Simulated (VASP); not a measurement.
# WO3 in VASP: the effect of functional

WO3:

```
W O
1.0
     5.30310    0.00000    0.00000
     0.00000    5.30310    0.00000
     0.00000    0.00000    3.93480
W O
2 6
Direct
  0.00000 0.50000 0.06640
  0.50000 0.00000 0.93360
  0.00000 0.50000 0.50600
  0.50000 0.00000 0.49400
  0.25000 0.25000 0.00000
  0.75000 0.25000 0.00000
  0.75000 0.75000 0.00000
  0.25000 0.75000 0.00000
```

Alike in all runs:

```yaml
Program: VASP 6.6.1
Task: band structure
Cutoff: 520 eV
k_mesh: 4 × 4 × 5
Occupations: fermi-dirac, width 0.05 eV
Spin: no spin polarisation
```

| functional | potentials or basis | gap on the mesh (eV) | pressure (GPa) | largest force (eV/Å) |
| --- | --- | --- | --- | --- |
| LDA | VASP PAW LDA potentials, release 64 (W_sv, O) | 0.48 | 0.8 | 1.35 |
| PBE | VASP PAW PBE potentials, release 64 (W_sv, O) | 0.62 | 9.6 | 1.54 |
| PBEsol | VASP PAW PBE potentials, release 64 (W_sv, O) | ? | ? | ? |
| RPBE | VASP PAW PBE potentials, release 64 (W_sv, O) | 0.66 | 13.0 | 1.53 |
| revPBE | VASP PAW PBE potentials, release 64 (W_sv, O) | 0.65 | 12.1 | 1.53 |

**Question.** What does the run with functional PBEsol give?

**Answer.** gap on the mesh 0.54 eV; pressure 4.6 GPa; largest force 1.40 eV/Å.

Caveats: spin-orbit coupling is left out, which moves the levels of the heavy elements; the cell was measured hot, at 1200 K; the PAW data sets were made with another functional, which shifts forces and pressure a little (some runs); forces of over 1 eV/Å show positions far from the minimum, so gaps and moduli don't describe the material at rest (some runs).

Wall-clock times with 8 atoms in the input: LDA band structure, 4.9 min; PBE band structure, 5.2 min; PBEsol band structure, 5.5 min; revPBE band structure, 5.8 min; RPBE band structure, 6.1 min. They ran on one MPI rank of Intel Xeon Platinum 8259CL (Skylake/Cascade Lake). Launch command: `mpirun -np 1 vasp_std > vasp.out`. Each time covers all that its run computed. The hosts were shared, so the times are rough.
